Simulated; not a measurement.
## YIr$_{2}$Si$_{2}$: strain energy, fitted

YIr$_{2}$Si$_{2}$, I4/mmm, a = 4.037 Å, c = 9.909 Å. The structure is a COD entry; whether it is the stable form wasn't checked. The program: PBEsol, PAW, 420 eV, Γ-centred 10×10×4 mesh on 10 atoms, Gaussian smearing 0.10 eV; no spin polarisation. Series: strain along c alone, the other axes held, atoms relaxed; x is the strain in per cent. y is the free energy over the unstrained cell, V0 = 16.152 Å³/atom.

| x (%) | y (meV/atom) |
| --- | --- |
| -6.0 | ? |
| -4.0 | 28.12 |
| -2.0 | 6.43 |
| 0.0 | 0.00 |
| 2.0 | 6.52 |
| 4.0 | 23.71 |
| 6.0 | 49.48 |

Q: Fit y = c2 x² + c3 x³ to the other rows, turn c2 into a modulus, and predict the missing energy.

A: Least squares on the rows shown. y = 1.6085 x² − 0.038220 x³. In eV per unit strain² c2 is 16.09; this is C33 with relaxed ions (E = ½ C33 V0 ε²): 2 × 16.09 × 160.2 / (16.152) = 319 GPa. The unstrained cell keeps some stress along the strain, worth a slope of 0.23 meV/atom per %, which the form leaves out. At x = -6.0 the fit asked for gives 66.16 meV/atom. The run gave 67.31 meV/atom, so the fit is 1.15 meV/atom too low, 1.7 % of the span of the series, against an rms of 0.30 meV/atom on the fitted rows. The row lies outside the fitted range. With a term in x⁴ added, a fit to the same known rows predicts 64.24 meV/atom, further off still.

Spin–orbit coupling is left out, which can shift energies with elements as heavy as these.

Wall-clock times with 10 atoms in the input, where recorded: PBEsol single point, 38 s on one thread of Arm Neoverse V2; PBEsol relaxation (6 runs), 76 s to 3 min each on one thread of Arm Neoverse V1. Launch command: `dft run input.yaml --threads 1 --pin off --max-ram 2560MiB --backend cpu --events-out ev --progress --plain --runs-dir out`. Each time covers all that its run computed. The hosts were shared with other jobs. The program was a development build.
